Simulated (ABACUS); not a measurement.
Crystal: NbRu.

```
Ru Nb
1.0
     3.18400    0.00000    0.00000
     0.00000    3.18400    0.00000
     0.00000    0.00000    3.18400
Ru Nb
1 1
Direct
  0.50359 0.50824 0.50945
  0.00849 0.99990 0.00095
```

The cell isn't the ideal one: atoms moved at random, drawn with an rms of 0.05 Å.

Base run:

- Program: ABACUS 3.10.1
- Functional: PBE
- Potentials or basis: PseudoDojo NC SR 0.4.1 PBE standard
- Cutoff: 1143 eV
- Density cutoff: 4572 eV
- Basis: plane waves
- k mesh: 8 × 8 × 8
- Occupations: fermi-dirac, width 0.05 eV
- Spin: no spin polarisation

Its results: band gap on the k mesh none (metal or under the smearing width); pressure -1.6 GPa; largest force 0.087 eV/Å.

Q: The run is repeated on the same cell with these changes: cutoff from 1143 eV to 1361 eV; density cutoff from 4572 eV to 5442 eV; basis from plane waves to DZP LCAO (the cutoffs set its grid). What comes out?

A: Band gap on the k mesh none (metal or under the smearing width); pressure -1.1 GPa; largest force 0.091 eV/Å.

Caveats: the atomic orbitals were generated for these runs and aren't a published set (some runs); the basis of atomic orbitals isn't converged, which shifts pressures, moduli and gaps (some runs).

Of two timed runs behind this (PBE single point; inputs of 2 atoms), the shorter took 7.8 s of wall time and the longer 52 s, on 4 MPI ranks of Intel Xeon 6975P-C (Granite Rapids) or Intel Xeon Platinum 8375C (Ice Lake). Launch command: `OMP_NUM_THREADS=1 mpirun -np 4 abacus > log`. The hosts were shared with other jobs, which can slow a run.
